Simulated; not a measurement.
## EuMn₂As₂

The computed numbers are results of PBE, scalar-relativistic (collinear spin) in a plane-wave PAW code at 420 eV, 8×8×4 k-mesh, Gaussian smearing of 0.05 eV; PAW files: the program's generated set soft_2.

```
CELL_PARAMETERS angstrom
4.17782 0.00000 0.00000
-2.08891 3.61810 0.00000
0.00000 0.00000 7.00066
ATOMIC_POSITIONS crystal
Eu 0.00000 0.00000 0.00362
Mn 0.33333 0.66667 0.61395
Mn 0.66667 0.33333 0.38291
As 0.33333 0.66667 0.26680
As 0.66667 0.33333 0.73271
```

The chain of runs began from a cell as deposited in COD, expanded in volume.

Magnetic state: ferrimagnetic, site spin moments Eu 6.69; Mn 3.47, -3.44 μB.

The run above is the reference. The same cell was run again with other input settings; several of them aren't fit for production, so the rows show the settings' effect and aren't properties of the material.

| keys changed | outcome | ΔE (meV/atom) | P (GPa) | gap on the mesh (eV) | cell moment (μB) | largest force component (eV/Å) | SCF iterations | rough core-seconds | new warnings |
| --- | --- | --- | --- | --- | --- | --- | --- | --- | --- |
| none (reference) | converged | 0.0 | 0.0 | metal | 6.94 | 0.009 | – | – | – |
| hamiltonian.pseudopotentials: {"kind": "paw", "source": "jth"} | converged | – | -0.2 | metal | 6.91 | 0.034 | 18 | 60 | cutoff below recommended; radial quadrature taken |
| scf.mixing.algorithm: "broyden"; scf.mixing.beta: 0.2; scf.mixing.ndim: 8 | converged | 0.0 | 0.0 | metal | 6.94 | 0.009 | 25 | 80 | – |
| crystal.symmetry: {"detect": false} | converged | 0.0 | 0.0 | metal | 6.94 | 0.009 | 18 | 200 | – |

These changes also left energy (to 0.1 meV/atom), pressure, gap, moment and forces as in the reference: scf.initial_density.chi_scale: 0.0.

ΔE is the energy with the smearing extrapolated to zero. It is left out where the change alters the Hamiltonian or the spin treatment. The varied runs start from atomic densities (corrected by the program's trained start where that serves), with the default search for lower states unless a row changes it, while the reference went on from a saved state, so a magnet may end in another state whatever the setting.

What happens with these changes: basis.ecutwfc: 420 → "29.4 Ry"?

outcome converged, ΔE (meV/atom) 0.5, P (GPa) 0.0, gap on the mesh (eV) metal, cell moment (μB) 6.94, largest force component (eV/Å) 0.009, SCF iterations 18, rough core-seconds 50, new warnings cutoff below recommended.

What happens with these changes: scf.convergence.dr2_threshold: 1e-11; hamiltonian.hubbard: {"sites": [{"species": "Eu", "l": "f", "u_eff": 2.0}], "double_counting": "fll"}?

outcome converged, P (GPa) 0.8, gap on the mesh (eV) metal, cell moment (μB) 6.98, largest force component (eV/Å) 0.106, SCF iterations 29, rough core-seconds 110, new warnings filled band counts differ across k points.

Other pseudopotential files need their own cutoff; where it is too low, pressure and moments show the cutoff and not the files.

2 further runs (cut off, refused for memory, with changed atoms or starts, or in doubt) are left out.

Of the reference: Without a U the 4f levels of Eu lie too near the Fermi level, so their share of the states there, and what hangs on it, is overstated. Spin–orbit coupling, which matters for such heavy elements, is left out. The run wasn't fully tested for a lower electronic state. Site moments are of spin, integrated over atomic spheres.

Hardware for the timed runs behind this: 4 threads of AMD EPYC 7R43 (Zen 3). The hosts were shared, and the program was a development build.
